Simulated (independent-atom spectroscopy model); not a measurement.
Electron backscattering and penetration of GdCo₂Si₂

Material: GdCo₂Si₂, density 7.519 g/cm³ (from a DFT-relaxed cell). Monte Carlo simulation with 6000 electron tracks, free-atom Dirac elastic cross sections and the Joy-Luo stopping power; no straggling, secondaries or channelling.

Input settings:

```yaml
task: "sem"
elements: ["Gd", "Co", "Si"]
counts: [1, 2, 2]
density: 7.519   # g/cm^3
beam_energy: [2, 10, 25]   # keV
tilt: 60   # deg
```

Beam tilt 60° from the normal.

| beam (keV) | backscatter coefficient | mean exit energy / beam energy | depth holding 99 % of tracks (nm) | median deposition depth (nm) | radius holding 90 % of exits (nm) |
| --- | --- | --- | --- | --- | --- |
| 2 | 0.49 | 0.73 | 32 | 7.2 | 21 |
| 10 | 0.54 | 0.78 | 360 | 92 | 230 |
| 25 | 0.53 | 0.80 | 1600 | 440 | 950 |

Run: 0.99 s of CPU time on 1 thread of Intel(R) Xeon(R) Processor @ 2.60GHz (shared host), peak memory 0.87 GiB.
